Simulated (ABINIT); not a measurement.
# TiSe in ABINIT: convergence with smearing width

Input of the first run (smearing width 0.272 eV); the others differ in this setting and in those tied to it:

Contents of run.abi:

```
# Pseudopotentials
pp_dirpath "./"
pseudos "34_Se_16_1.9_2.1_pbe_n_v1.0.psp8, 22_Ti_12_2.0_2.8_pbe_n_v1.0.psp8"

# Structure
acell 3*1.0
rprim
     6.7255352775     0.0000000000     0.0000000000
    -3.3627676388     5.8244844045     0.0000000000
     0.0000000000     0.0000000000    11.7540964952
ntypat 2
znucl 34 22
natom 4
typat 1 1 2 2
xcart
     3.3627676391     1.9414948013     8.8155723714
    -0.0000000003     3.8829896032     2.9385241238
     0.0000000000     0.0000000000     5.8770482476
     0.0000000000     0.0000000000     0.0000000000

# Plane-wave basis
ecut 34.0

# k points
kptopt 1
ngkpt 6 6 4
nshiftk 1
shiftk 0.0 0.0 0.0

# Exchange and correlation
ixc 11

# Bands and occupations
nband 34
occopt 6
tsmear 0.272 eV

# SCF cycle
nstep 100
tolvrs 1.0e-10

# Output
iomode 3
prtwf 0
prtden 0
prteig 0
prtebands 0
enunit 1
prtvol 2
```

Potentials or basis: SPMS NC PBE v1.0.

Run with:

```bash
$ abinit run.abi > log 2>&1
```

Hardware: 1 thread of Arm Neoverse V2 (shared host).

```csv
smearing width,energy less the tightest run (meV/atom),pressure (GPa),SCF cycles,CPU time (s),peak memory (GiB)
0.272 eV,-2.96,4.41,23,170,0.11
0.2 eV,-2.29,4.42,24,180,0.11
0.136 eV,-1.48,4.42,17,130,0.11
0.1 eV,-0.96,4.41,17,130,0.11
0.05 eV,-0.29,4.38,16,120,0.11
0.025 eV,-0.06,4.35,24,170,0.11
0.01 eV,0.00,4.31,24,180,0.11
```

Against the tightest run, the energy stays within 1 meV/atom from 0.1 eV on; the pressure stays within 0.1 GPa from 0.1 eV on. Narrower smearing needs a denser k mesh, so at a fixed mesh the narrowest width isn't the most accurate. The tightest run that finished is the yardstick and may itself not be fully converged.
